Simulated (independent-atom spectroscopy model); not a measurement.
**Electron backscattering and penetration of KZnAs**

Material: KZnAs, density 3.757 g/cm³ (from a cell in the Crystallography Open Database). Monte Carlo simulation with 6000 electron tracks, free-atom Dirac elastic cross sections and the Joy-Luo stopping power; no straggling, secondaries or channelling.

Beam tilt 70° from the normal.

```
beam (keV)  backscatter coefficient  mean exit energy / beam energy  depth holding 99 % of tracks (nm)  median deposition depth (nm)  radius holding 90 % of exits (nm)
         2                     0.56                            0.75                                 54                            11                                 37
         3                     0.57                            0.77                                 97                            22                                 65
        25                     0.59                            0.82                               3100                           770                               1900
```

Run: 0.63 s of CPU time on 1 thread of Intel(R) Xeon(R) Processor @ 2.60GHz (shared host), peak memory 0.87 GiB.
